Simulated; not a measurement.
# Li3BN2 with an N vacancy, one structure, two calculations

Cell: a supercell of Li3BN2 (space group P4_2/mnm) built from a COD entry, with the ions relaxed around the defect (PBE).

Space group Imm2 (No. 44); a = 6.5669, b = 10.5184, c = 6.5669 Å.

```
site  Wyckoff  site symmetry       x       y       z
 Li1       4d            m..  0.0000  0.2596  0.0178
 Li3       2a            mm2  0.0000  0.0000  0.5110
 Li4       2b            mm2  0.0000  0.5000  0.4906
 Li5       8e              1  0.7770  0.6329  0.7387
 Li6       8e              1  0.2519  0.6236  0.2599
 B13       2a            mm2  0.0000  0.0000  0.0129
 B14       2b            mm2  0.0000  0.5000  0.9924
 B15       4d            m..  0.0000  0.2408  0.4918
 N17       2b            mm2  0.0000  0.5000  0.1975
 N18       8e              1  0.2053  0.2388  0.4941
 N20       2a            mm2  0.0000  0.0000  0.8154
 N21       2b            mm2  0.0000  0.5000  0.7861
```

One atom of each set is listed; the run and its k-mesh use a cell of 23 atoms with edges of 7.02, 7.02, 6.57 Å.

First run. Level of theory: DFT, PBE, plane waves and PAW, scalar-relativistic, 420 eV cutoff, Γ-centred 3×3×3 k-points, Fermi–Dirac smearing 0.01 eV, cell charge +3.

| site | V_zz (10²¹ V/m²) | η |
| --- | --- | --- |
| Li1 | -0.49 | 0.32 |
| Li3 | -0.22 | 0.47 |
| Li4 | -0.55 | 0.13 |
| Li5 | 0.24 | 0.42 |
| Li6 | 0.065 | 0.70 |
| B13 | -3.22 | 0.05 |
| B14 | -3.48 | 0.03 |
| B15 | -3.38 | 0.05 |
| N17 | -2.66 | 0.70 |
| N18 | -3.07 | 0.35 |
| N20 | -5.38 | 0.04 |
| N21 | 2.10 | 0.87 |

Second run. The same atoms and settings, except that the functional is r2SCAN and the cutoff is 500 eV.

Q: Given the first result, estimate the second.

A: 

```json
{"site": "Li1", "V_zz": "-0.50", "η": "0.30", "change of V_zz": "-0.01"}
{"site": "Li3", "V_zz": "-0.23", "η": "0.42", "change of V_zz": "-0.01"}
{"site": "Li4", "V_zz": "-0.57", "η": "0.13", "change of V_zz": "-0.02"}
{"site": "Li5", "V_zz": "0.25", "η": "0.42", "change of V_zz": "+0.01"}
{"site": "Li6", "V_zz": "0.066", "η": "0.70", "change of V_zz": "0.00"}
{"site": "B13", "V_zz": "-3.32", "η": "0.04", "change of V_zz": "-0.10"}
{"site": "B14", "V_zz": "-3.63", "η": "0.03", "change of V_zz": "-0.15"}
{"site": "B15", "V_zz": "-3.51", "η": "0.04", "change of V_zz": "-0.13"}
{"site": "N17", "V_zz": "-2.68", "η": "0.67", "change of V_zz": "-0.02"}
{"site": "N18", "V_zz": "-3.09", "η": "0.37", "change of V_zz": "-0.02"}
{"site": "N20", "V_zz": "-5.52", "η": "0.04", "change of V_zz": "-0.14"}
{"site": "N21", "V_zz": "2.20", "η": "0.75", "change of V_zz": "+0.10"}
```

The largest change of V_zz is on B14, from -3.48 to -3.63. In per cent, |V_zz| changes by +3 to +4 on B, +1 to +5 on N (all sites that start above 2).

The run isn't spin-polarised, and a state with spin may lie lower. The defect repeats with the cell of 23 atoms, so it feels its images: sites between two images don't show the values beside a lone defect, and zeros or small values of η there can come from the images' arrangement. B, Li and N carry a gradient in the pure host already, so the values there aren't the defect's effect alone. The relaxation keeps the symmetry of the vacancy's site, so distortions that break it, Jahn–Teller ones too, aren't explored. A uniform background compensates the cell's charge. The defect cell has no gap above 0.1 eV on its mesh, so the values can hang on the smearing and the k-mesh. With these PAW files V_zz is typically within 2 to 3 % of all-electron values, but misses above 10 % occur on Li.
For the first run: The cell keeps the host's lattice, where the PBE pressure is 17 GPa (in a charged cell this depends on the convention for the mean potential).
For the second run: The cell keeps the host's lattice, where the r2SCAN pressure is 15 GPa (in a charged cell this depends on the convention for the mean potential).

Of two timed runs behind this (inputs of 23 atoms), the shorter needed 72 s of wall time and the longer 77 s, on one thread of Arm Neoverse V1. Launch command: `dft run input.yaml --threads 1 --pin off --max-ram 2560MiB --backend cpu --events-out ev --progress --plain --runs-dir out`. The machines were shared, and the program was a development build.
